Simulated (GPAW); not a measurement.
# Sn2Ir (Fm-3m) in GPAW: convergence with k mesh, part 2 of 2

GPAW 26.7.0.

### Step 8. With k mesh 8 × 8 × 8

The input, run.py:

```python
import json
import numpy as np
import spglib
from ase import Atoms
from ase.dft.bandgap import bandgap
from ase.io import read, write
from ase.units import GPa
from gpaw import GPAW, PW, setup_paths

setup_paths.insert(0, '.')

atoms = read('Sn2Ir.cif')
cell, positions, numbers = spglib.find_primitive(
    (atoms.cell[:], atoms.get_scaled_positions(), atoms.numbers), symprec=1e-4)
atoms = Atoms(numbers, cell=cell, scaled_positions=positions, pbc=True)

calc = GPAW(mode=PW(450),
            xc='PBEsol',
            kpts={'size': (8, 8, 8), 'gamma': True},
            occupations={'name': 'fermi-dirac', 'width': 0.05},
            nbands=36,
            convergence={'density': 1e-05, 'energy': 1e-05},
            maxiter=150,
            txt='gpaw.txt')
atoms.calc = calc
energy = atoms.get_potential_energy()
forces = atoms.get_forces()
stress = atoms.get_stress()
calc.write('gs.gpw')
write('result.traj', atoms)
print(f'Energy: {energy:.6f} eV')
print('Forces (eV/A):')
print(forces.round(4))
print('Stress (GPa):', (stress / GPa).round(3))
print('Fermi level:', round(calc.get_fermi_level(), 4), 'eV')
print(f'Gap: {bandgap(calc)[0]:.4f} eV, direct: {bandgap(calc, direct=True)[0]:.4f} eV')

size = (12, 12, 12)
dense = calc.fixed_density(kpts={'size': size, 'gamma': True}, update_fermi_level=True,
                           convergence={'bands': 'CBM+2.0', 'eigenstates': 1e-7}, txt='dense.txt')
ef = dense.get_fermi_level()
index = np.round(dense.get_bz_k_points() * size).astype(int) % size
recip = 2 * np.pi * atoms.cell.reciprocal()
sheets = []
for s, e_kn in enumerate(dense.eigenvalues()):
    for n in range(e_kn.shape[1] - 2):
        if e_kn[:, n].min() < ef < e_kn[:, n].max():
            e = np.empty(size)
            e[tuple(index.T)] = e_kn[dense.get_bz_to_ibz_map(), n] - ef
            de = np.array([(np.roll(e, -1, c) - np.roll(e, 1, c)) * size[c] / 2 for c in range(3)])
            v = np.linalg.norm(np.einsum('vc,cxyz->vxyz', np.linalg.inv(recip), de), axis=0)
            w = np.exp(-(e / 0.1)**2) / (0.1 * np.pi**0.5)
            sheets.append({'spin': s, 'band': n, 'filled': (e < 0).mean(), 'dos': w.mean(), 'bottom': e.min(), 'top': e.max(),
                           'velocity': (w * v).sum() / w.sum() * 1.519267e5, 'slice': e[:, :, 0].round(3).tolist()})
            print(f'spin {s} band {n}: filled share {sheets[-1]["filled"]:.3f}, from {e.min():.3f} to {e.max():.3f} eV,',
                  f'{w.mean():.3f} states/eV, mean velocity {sheets[-1]["velocity"]:.3e} m/s')
print('Fermi level on the dense mesh:', round(ef, 4), 'eV,', len(sheets), 'sheets')
json.dump({'ef': ef, 'sheets': sheets}, open('fermi.json', 'w'))
```

Sn2Ir.cif is that of step 7.

Potentials or basis: PAW data sets generated in the run's folder for this functional, pw.

Launch:

```
> gpaw-setup -f PBEsol Ir Sn
> OMP_NUM_THREADS=1 python run.py
```

gpaw.txt:

```text
__  _  _
 | _ |_)|_||  |
 |__||  | ||/\| - 26.7.0

Input parameters:
  mode=PW(ecut=450.00000000000006),
  convergence={'density': 1e-05, 'energy': 1e-05},
  kpts=MonkhorstPack(size=(8, 8, 8), gamma=True),
  maxiter=150,
  nbands=36,
  occupations=Occupations(name='fermi-dirac', width=0.05),
  xc=XC(name='PBEsol')

Diagonalizing LCAO Hamiltonian
Converting LCAO to pw mode

                      Sn

            Sn

       Ir

Atoms  # Å, Bohr magnetons
|   | symbol |        x |        y |        z |    initial magnetic moments |
|---|--------|----------|----------|----------|-----------------------------|
| 0 |     Ir | 0.000000 | 0.000000 | 0.000000 | ( 0.0000,  0.0000,  0.0000) |
| 1 |     Sn | 4.753500 | 4.753500 | 4.753500 | ( 0.0000,  0.0000,  0.0000) |
| 2 |     Sn | 1.584500 | 1.584500 | 1.584500 | ( 0.0000,  0.0000,  0.0000) |

Unit cell  # Å
| periodic |        x |        y |        z |  lengths |    angles |
|----------|----------|----------|----------|----------|-----------|
|      yes | 0.000000 | 3.169000 | 3.169000 | 4.481643 | 60.000000 |
|      yes | 3.169000 | 0.000000 | 3.169000 | 4.481643 | 60.000000 |
|      yes | 3.169000 | 3.169000 | 0.000000 | 4.481643 | 60.000000 |

Number of symmetries: 48
Symmetry operations  # r_c * U_cc + t_c -> r_c
|    | kind |            matrix            |
|----|------|------------------------------|
|  0 |  σ   |  1, 0, 0,  1, 0,-1,  1,-1, 0 |
|  1 |  C2  |  1, 0, 0,  1,-1, 0,  1, 0,-1 |
|  2 |  E   |  1, 0, 0,  0, 1, 0,  0, 0, 1 |
|  3 |  σ   |  1, 0, 0,  0, 0, 1,  0, 1, 0 |
|  4 |  C4  |  1, 0,-1,  1, 0, 0,  1,-1, 0 |
|  5 |  S6  |  1, 0,-1,  1,-1, 0,  1, 0, 0 |
|  6 |  σ   |  1, 0,-1,  0, 1,-1,  0, 0,-1 |
|  7 |  C3  |  1, 0,-1,  0, 0,-1,  0, 1,-1 |
|  8 |  S6  |  1,-1, 0,  1, 0, 0,  1, 0,-1 |
|  9 |  C4  |  1,-1, 0,  1, 0,-1,  1, 0, 0 |
| 10 |  C3  |  1,-1, 0,  0,-1, 1,  0,-1, 0 |
| 11 |  σ   |  1,-1, 0,  0,-1, 0,  0,-1, 1 |
| 12 |  σ   |  0, 1, 0,  1, 0, 0,  0, 0, 1 |
| 13 |  C4  |  0, 1, 0,  0, 1,-1, -1, 1, 0 |
| 14 |  C3  |  0, 1, 0,  0, 0, 1,  1, 0, 0 |
| 15 |  S6  |  0, 1, 0, -1, 1, 0,  0, 1,-1 |
| 16 |  C2  |  0, 1,-1,  1, 0,-1,  0, 0,-1 |
| 17 |  σ   |  0, 1,-1,  0, 1, 0, -1, 1, 0 |
| 18 |  S4  |  0, 1,-1,  0, 0,-1,  1, 0,-1 |
| 19 |  C4  |  0, 1,-1, -1, 1, 0,  0, 1, 0 |
| 20 |  C3  |  0, 0, 1,  1, 0, 0,  0, 1, 0 |
| 21 |  σ   |  0, 0, 1,  0, 1, 0,  1, 0, 0 |
| 22 |  S6  |  0, 0, 1,  0,-1, 1, -1, 0, 1 |
| 23 |  C4  |  0, 0, 1, -1, 0, 1,  0,-1, 1 |
| 24 |  S4  |  0, 0,-1,  1, 0,-1,  0, 1,-1 |
| 25 |  C3  |  0, 0,-1,  0, 1,-1,  1, 0,-1 |
| 26 |  C2  |  0, 0,-1,  0,-1, 0, -1, 0, 0 |
| 27 |  S6  |  0, 0,-1, -1, 0, 0,  0,-1, 0 |
| 28 |  S4  |  0,-1, 1,  1,-1, 0,  0,-1, 0 |
| 29 |  C4  |  0,-1, 1,  0, 0, 1, -1, 0, 1 |
| 30 |  C2  |  0,-1, 1,  0,-1, 0,  1,-1, 0 |
| 31 |  σ   |  0,-1, 1, -1, 0, 1,  0, 0, 1 |
| 32 |  C3  |  0,-1, 0,  1,-1, 0,  0,-1, 1 |
| 33 |  S6  |  0,-1, 0,  0, 0,-1, -1, 0, 0 |
| 34 |  S4  |  0,-1, 0,  0,-1, 1,  1,-1, 0 |
| 35 |  C2  |  0,-1, 0, -1, 0, 0,  0, 0,-1 |
| 36 |  C2  | -1, 1, 0,  0, 1, 0,  0, 1,-1 |
| 37 |  S6  | -1, 1, 0,  0, 1,-1,  0, 1, 0 |
| 38 |  S4  | -1, 1, 0, -1, 0, 1, -1, 0, 0 |
| 39 |  C3  | -1, 1, 0, -1, 0, 0, -1, 0, 1 |
| 40 |  S6  | -1, 0, 1,  0, 0, 1,  0,-1, 1 |
| 41 |  C2  | -1, 0, 1,  0,-1, 1,  0, 0, 1 |
| 42 |  C3  | -1, 0, 1, -1, 1, 0, -1, 0, 0 |
| 43 |  S4  | -1, 0, 1, -1, 0, 0, -1, 1, 0 |
| 44 |  C2  | -1, 0, 0,  0, 0,-1,  0,-1, 0 |
| 45 |  i   | -1, 0, 0,  0,-1, 0,  0, 0,-1 |
| 46 |  σ   | -1, 0, 0, -1, 1, 0, -1, 0, 1 |
| 47 |  C2  | -1, 0, 0, -1, 0, 1, -1, 1, 0 |

BZ-sampling:
  Number of BZ points: 512
  Number of IBZ points: 29

  Monkhorst-Pack size: [8, 8, 8]
  Monkhorst-Pack shift: [0.0625, 0.0625, 0.0625]

K-points  # in reciprocal-cell coordinates
|     |                                coordinates |     weight |
|-----|--------------------------------------------|------------|
|   0 | (  0.00000000,   0.00000000,   0.00000000) | 0.00195312 |
|   1 | (  0.12500000,   0.12500000,   0.00000000) | 0.01171875 |
|   2 | (  0.12500000,   0.12500000,   0.12500000) | 0.01562500 |
|   3 | (  0.25000000,   0.12500000,   0.12500000) | 0.02343750 |
|   4 | (  0.25000000,   0.25000000,   0.00000000) | 0.01171875 |
|   5 | (  0.25000000,   0.25000000,   0.12500000) | 0.04687500 |
|   6 | (  0.25000000,   0.25000000,   0.25000000) | 0.01562500 |
|   7 | (  0.37500000,   0.25000000,  -0.37500000) | 0.04687500 |
|   8 | (  0.37500000,   0.25000000,   0.12500000) | 0.04687500 |
|   9 | (  0.37500000,   0.25000000,   0.25000000) | 0.04687500 |
| ... |                                            |            |
|  28 | (  0.50000000,   0.50000000,   0.50000000) | 0.00781250 |

Plane wave coefficients: 1411
Cutoff: 450.00000000000006 eV

Spin-components: 1 (collinear spins)
Bands:           36
Projectors:      18
Spin-degeneracy: 2
Datatype:        complex128

Parallelization:
  kpt:    1
  domain: 1
  band:   1

Density:
  Valence electrons: 43.0
  Components: 1
  Grid points: [24 24 24]
  Charge: 0.0  # |e|

Potential:
  Grid points: [24 24 24]

species:
  Ir:
    name:    Iridium
    Z:       77.0
    valence: 15
    core:    62
    charge:  0.0  # [|e|]
    compensation charges:
      type: gauss
      rc: 0.40  # [Å]
      lmax: 2
    cutoffs:
      filter: 2.40  # [Å]
      core: 2.36  # [Å]
    projectors
    | kind |    occ | energy [eV] | rcut [Å] |
    |------|--------|-------------|----------|
    |   6s |  2.000 |      -6.350 |    1.296 |
    |   5p |  6.000 |     -54.763 |    1.328 |
    |   6p |  0.000 |      -1.184 |    1.328 |
    |   5d |  7.000 |      -7.197 |    1.286 |
    |    s |        |      20.861 |    1.296 |
    |    d |        |      20.014 |    1.286 |

    Using partial waves for Ir as LCAO basis

  Sn:
    name:    Tin
    Z:       50.0
    valence: 14
    core:    36
    charge:  0.0  # [|e|]
    compensation charges:
      type: gauss
      rc: 0.38  # [Å]
      lmax: 2
    cutoffs:
      filter: 2.23  # [Å]
      core: 2.35  # [Å]
    projectors
    | kind |    occ | energy [eV] | rcut [Å] |
    |------|--------|-------------|----------|
    |   5s |  2.000 |     -10.584 |    1.201 |
    |   5p |  2.000 |      -3.711 |    1.270 |
    |   4d | 10.000 |     -25.798 |    1.185 |
    |    s |        |      16.628 |    1.201 |
    |    p |        |      23.501 |    1.270 |
    |    d |        |       1.413 |    1.185 |

    Using partial waves for Sn as LCAO basis

Reference energy: -820219.688512  # eV

eigensolver:
  PPCG
  Converge bands: occupied
  niter=2

density mixing:
  MSR1-Mixer
  Pratt-step length: 0.05
  Maximum mixing coefficient: 0.75
  Old densities: 10
  SVD Regularization: 0.005
  Good broyden scale: 1.0
  Trust region scale: 1.0
  Backstep threshold: 4.0
  History deletion threshold: 6.0
  Fourier metric: weight=20.0, sigma=0.015

occupation numbers:
  Fermi-Dirac:
    width: 0.0500  # eV

poisson solver:
  ecut: 3600.0000000000005  # eV

xc functional:
  name: PBEsol with 2 nearest neighbor stencil

convergence criteria:
- Maximum integral of absolute [dens]ity change: 1e-05 electrons / valence electron
- Maximum [total energy] change in last 3 cyles: 1e-05 eV / valence electron
- Maximum integral of absolute [eigenst]ate change: 4e-08 eV^2 / valence electron
maximum number of iterations: 150

SCF iterations
|iter     | |      energy | eigst |  dens |
|---------|-|-------------|-------|-------|
|iter:   1| |  -20.763363 | +0.23 |       |
|iter:   2| |  -20.584389 | -1.75 | -1.28 |
|iter:   3| |  -20.110802 | -2.08 | -1.34 |
|iter:   4| |  -20.063113 | -3.06 | -1.66 |
|iter:   5| |  -20.062115 | -3.19 | -1.96 |
|iter:   6| |  -20.063739 | -4.23 | -2.55 |
|iter:   7| |  -20.063986 | -4.84 | -3.03 |
|iter:   8| |  -20.063990c| -6.42 | -3.89 |
|iter:   9| |  -20.063990c| -7.67c| -4.57 |
|iter:  10| |  -20.063990c| -8.01c| -5.15c|

Converged in 10 steps
Energy contributions relative to reference atoms: (reference = -820219.688512)

Energy contributions:
  Kinetic:          19.422168
  Coulomb:         -15.677739
  Zero:             -0.304690
  External:          0.000000
  Xc:              -23.495231
  Entropy:          -0.016995
  Spinorbit:         0.000000
  ----------------------------
  Free energy:     -20.072488
  Extrapolated:    -20.063990

dipole moment: (-22.852112, -22.852112, -22.852112)  # |e|*Ang

Fermi level: 9.130
Eigenvalues  # (at kpt = [0.000, 0.000, 0.000])
| band index |      eig [eV] | occ [0-2] |
|------------|---------------|-----------|
|          0 |       -39.400 |     2.000 |
|        ... |               |           |
|         12 |       -11.895 |     2.000 |
|         13 |        -2.427 |     2.000 |
|         14 |         4.730 |     2.000 |
|         15 |         4.730 |     2.000 |
|         16 |         4.730 |     2.000 |
|         17 |         6.932 |     2.000 |
[... 8 lines left out ...]
|         26 |        13.690 |     0.000 |
|         27 |        13.690 |     0.000 |
|        ... |               |           |
|         35 |        26.246 |     0.000 |

No gap
No difference between direct/indirect transitions

Forces  # eV/Ang
|        x |        y |        z |
|----------|----------|----------|
| -0.00000 |  0.00000 |  0.00000 |  # Ir   0
|  0.00000 | -0.00000 | -0.00000 |  # Sn   1
|  0.00000 |  0.00000 | -0.00000 |  # Sn   2

Stress tensor  # eV/Ang^3
|         x |         y |         z |
|-----------|-----------|-----------|
|  0.011715 |  0.000000 | -0.000000 |
|  0.000000 |  0.011715 | -0.000000 |
| -0.000000 | -0.000000 |  0.011715 |

# Writing to gs.gpw (mode='')
```

Results:

```
Free energy            : -20.0725 eV
Pressure               : -1.9 GPa
Band gap on the k mesh : none (metal or under the smearing width)
```

### Step 9. The series at a glance

```csv
k mesh,"energy less the tightest run, at zero smearing (meV/atom)",pressure (GPa),SCF cycles
2 × 2 × 2,109.63,-4.29,10
3 × 3 × 3,41.70,-3.11,11
4 × 4 × 4,17.15,-3.11,11
5 × 5 × 5,0.42,-1.54,10
6 × 6 × 6,-5.12,-1.89,10
7 × 7 × 7,-7.74,-2.16,10
8 × 8 × 8,0.00,-1.88,10
```

Not settled before the last step: the energy (to 1 meV/atom), the pressure (to 0.1 GPa). Meshes of other sizes hit other points, so gaps and Fermi surfaces needn't settle smoothly. The tightest run that finished is the yardstick and may itself not be fully converged.

Caveats: the cutoff is short for stress and forces, so pressures can be off by a GPa or more.
